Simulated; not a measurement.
Crystal: Pb.

```
Pb
1.0
     0.00000    2.47502    2.47502
     2.47502    0.00000    2.47502
     2.47502    2.47502    0.00000
Pb
1
Direct
  0.00000 0.00000 0.00000
```

Base run:

| Quantity | Value |
| --- | --- |
| Program | unnamed code |
| Functional | LDA |
| Potentials or basis | all-electron LAPW, scalar-relativistic |
| Cutoff | 154 eV (chosen from the basis error) |
| Basis error allowed | 0.001 eV/atom |
| k mesh | 9 × 9 × 9 |
| Occupations | fermi-dirac, width 0.05 eV |
| Spin | no spin polarisation |

Its results: pressure -2.2 GPa.

Q: After a change of settings the same cell gave: pressure 2.3 GPa. Which change was it?
A. functional from LDA to PBEsol
B. functional from LDA to PBE
C. functional from LDA to r2SCAN

A: B.

PBE binds less tightly than LDA, so the same cell stands under more pressure.

Run times: 4 timed runs behind this needed 4.5 to 6.6 s of wall time each, on one thread of Arm Neoverse V2. The hosts were shared, so the times are rough. The program was a development build.
